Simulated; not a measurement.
The system is Fe.

```xyz
2
Lattice="2.4154 0.0000 0.0000 1.2013 2.3587 0.0000 0.0073 -0.0002 4.2731" Properties=species:S:1:pos:R:3 pbc="T T T"
Fe    0.6084    0.5412    1.0683
Fe    3.0155    1.8173    3.2048
```

This isn't the form of Fe at room conditions, which is bcc.

Base run:

| Property | Result |
| --- | --- |
| Program | unnamed code |
| Functional | PBEsol |
| Potentials or basis | built-in PAW |
| Cutoff | 420 eV (not typed: the program's choice for these potentials) |
| k mesh | 10 × 9 × 5 |
| Occupations | fermi-dirac, width 0.05 eV |
| Spin | collinear spin, ferromagnetic start |
| Starting moments | [6.0, 6.0] μB |
| Fixed moment | 12 μB |

Its results: pressure 176.8 GPa; site moments Fe +4.87 μB; largest force 0.346 eV/Å.

Task: The run is repeated on the same cell with these changes: fixed moment from 12 μB to 9 μB; moments at the start from [6.0, 6.0] to [4.5, 4.5]. What comes out?

Result: Pressure 70.8 GPa; site moments Fe +3.94 μB; largest force 0.703 eV/Å.

Caveats: the pressure on the cell as given is tens of GPa; the total moment is fixed, so each spin has its own Fermi level; the PAW data sets come from PBE, with cores solved anew for the run's functional, which leaves a small shift of forces and pressure; the thresholds are loose for stress.

Cost: of two timed runs behind this (PBEsol single point; inputs of 2 atoms), the shorter took 6.7 s of wall time and the longer 10 s, on 2 threads of Arm Neoverse V2. Launch command: `dft run input.yaml --threads 2 --pin off --max-ram 5632MiB --backend cpu --events-out ev --progress --plain --runs-dir out`. The hosts were shared with other jobs. The program was a development build.
